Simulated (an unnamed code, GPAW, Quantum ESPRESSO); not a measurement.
**One calculation of Ti2Sn, 3 ways**

```
Sn Ti
1.0
     4.65300    0.00000    0.00000
    -2.32650    4.02962    0.00000
     0.00000    0.00000    5.70000
Sn Ti
2 4
Direct
  0.66667 0.33333 0.75000
  0.33333 0.66667 0.25000
  0.00000 0.00000 0.50000
  0.00000 0.00000 0.00000
  0.66667 0.33333 0.25000
  0.33333 0.66667 0.75000
```

Alike in all runs: task single point; functional PBEsol; k mesh 7 × 7 × 5; occupations fermi-dirac, width 0.05 eV; no spin polarisation; no spin-orbit coupling. Pressure is positive in compression and, in plane waves, holds the error of the finite cutoff.

```tsv
program and potentials	plane-wave cutoff (eV)	notes	pressure (GPa)
unnamed code, all-electron LAPW, scalar-relativistic	-	-	-0.52
Quantum ESPRESSO, GBRV 1.5 PBEsol	925	-	-0.69
GPAW, PAW data sets generated for this functional	600	-	-0.89
```

The pressure spans -0.89 (GPAW, PAW data sets generated for this functional) to -0.52 GPa (unnamed code, all-electron LAPW, scalar-relativistic), with all-electron results at -0.52.

Differences between rows come from potentials, basis sets and numerical settings, since the functional is the same but for its coding. Runs on potential files found faulty are left out.

Hardware: 3 runs behind this (inputs of 6 atoms), on 1 to 4 threads or MPI ranks of Arm Neoverse V2 or Intel Xeon 6975P-C (Granite Rapids). The unnamed code was a development build. The version of Quantum ESPRESSO was 7.5.
